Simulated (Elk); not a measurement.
# Pb: a single-point run

Aim: a sound single-point run of Pb.

This is Pb in the hcp structure; at room conditions it is fcc.

Program: Elk 11.2.3 (patched build). Level of theory: DFT, PBEsol, all-electron APW+lo, Dirac cores, scalar-relativistic bands; ground state. These are calculated values, not measurements.

## Step 1: The structure to begin with

Symmetry: P6_3/mmc, No. 194, hexagonal system. Conventional cell: a = 3.480 Å, b = 3.480 Å, c = 5.590 Å, α = 90.00°, β = 90.00°, γ = 120.00°. Around Pb (site symmetry -6m2) lie 12 Pb at 3.44 to 3.48 Å.

Coordinates:

```
Pb
1.0
     3.48000    0.00000    0.00000
    -1.74000    3.01377    0.00000
     0.00000    0.00000    5.59000
Pb
2
Direct
  0.33333 0.66667 0.25000
  0.66667 0.33333 0.75000
```

## Step 2: Running it

Input file elk.in:

```
tasks
  0
xctype
  22

rgkmax
  7.5

gmaxvr
  14.0

lmaxapw
  9

lmaxo
  7

lmaxi
  2

nrmtscf
  1.5

lradstp
  4

nempty
  5

epspot
  1e-06

epsengy
  0.0001

maxscl
  50

swidth
  0.001

sppath
  './'

avec
  6.57624691372 0.00000000000 0.00000000000
  -3.28812345687 5.69519688884 0.00000000000
  0.00000000000 0.00000000000 10.56356903666

atoms
  1
  'Pb.in'
  2
  0.333333333333 0.666666666667 0.250000000000   0.000 0.000 0.000
  0.666666666667 0.333333333333 0.750000000000   0.000 0.000 0.000

ngridk
  10 10 6
```

Run with:

```sh
$ OMP_NUM_THREADS=1 elk
```

What happens when this is run?

The program refused the input before any cycle. Its message: «Error(readinput): error reading tasks (blank line required after tasks block) »

The input's layout is broken, so the reader takes one item for another.

As a rule, mend the layout.
